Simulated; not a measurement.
**Electrostatic potentials at the C nuclei in Al5C3N**

Cell: an entry of the Crystallography Open Database (COD) whose atoms were relaxed with PBE, the cell held.

Space group P6_3/mmc (No. 194); a = 3.2800, c = 21.5500 Å, γ = 120.00°.

```csv
site,Wyckoff,site symmetry,x,y,z
Al1,4e,3m.,0.0000,0.0000,0.6528
Al3,4f,3m.,0.3333,0.6667,0.5475
Al9,2d,-6m2,0.3333,0.6667,0.7500
C11,4f,3m.,0.3333,0.6667,0.6380
C13,2a,-3m.,0.0000,0.0000,0.5000
N,2b,-6m2,0.0000,0.0000,0.7500
```

One atom of each set is listed.

Method: Kohn–Sham DFT, PBE, plane waves and PAW, scalar-relativistic, 420 eV cutoff, Γ-centred 10×10×2 k-points, Fermi–Dirac smearing 0.02 eV.

The potential at a nucleus is that of all electrons and the other nuclei. A higher potential binds the core electrons more strongly, so differences between sites of one element are the initial-state part of core-level shifts.

Question: Rank the C sites by the potential at the nucleus, lowest first, and give each against the lowest.
A. C11: 5 Al at 1.92–2.41 Å
B. C13: 6 Al at 2.15 Å

Answer: A (0.00 V), B (2.04 V).

At this cell the PBE pressure is 3 GPa, with principal stresses up to 8 GPa in size, so it isn't the equilibrium cell of PBE.

Run time: the run behind this (18 atoms in its input) needed 1.8 min of wall time on one thread of Arm Neoverse V1. Command: `dft run input.yaml --threads 1 --pin off --max-ram 2560MiB --backend cpu --events-out ev --progress --plain --runs-dir out`. The host was shared, and the program was a development build.
